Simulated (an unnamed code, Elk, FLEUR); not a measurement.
CuAu: programs and potentials compared

```
Au Cu
1.0
     1.44306    0.83315    4.25617
    -1.44306    0.83315    4.25617
     0.00000   -1.66630    4.25617
Au Cu
1 1
Direct
  0.00000 0.00000 0.00000
  0.50000 0.50000 0.50000
```

The cell comes from a database or a generator and needn't be the stable form of this composition.

Alike in all runs: task band structure; functional LDA; k mesh 11 × 11 × 11; occupations fermi-dirac, width 0.05 eV; no spin polarisation; no spin-orbit coupling. LDA stands for any of its common fits.

| program and potentials | plane-wave cutoff (eV) | notes | band gap (eV) |
| --- | --- | --- | --- |
| unnamed code, all-electron LAPW, scalar-relativistic | - | - | no gap |
| FLEUR, all-electron, FLAPW | - | - | no gap |
| Elk, all-electron APW+lo | - | - | no gap |

None finds a gap.

Differences between rows come from potentials, basis sets and numerical settings, since the functional is the same but for its coding. Runs on potential files found faulty are left out.

The unnamed code was a development build.
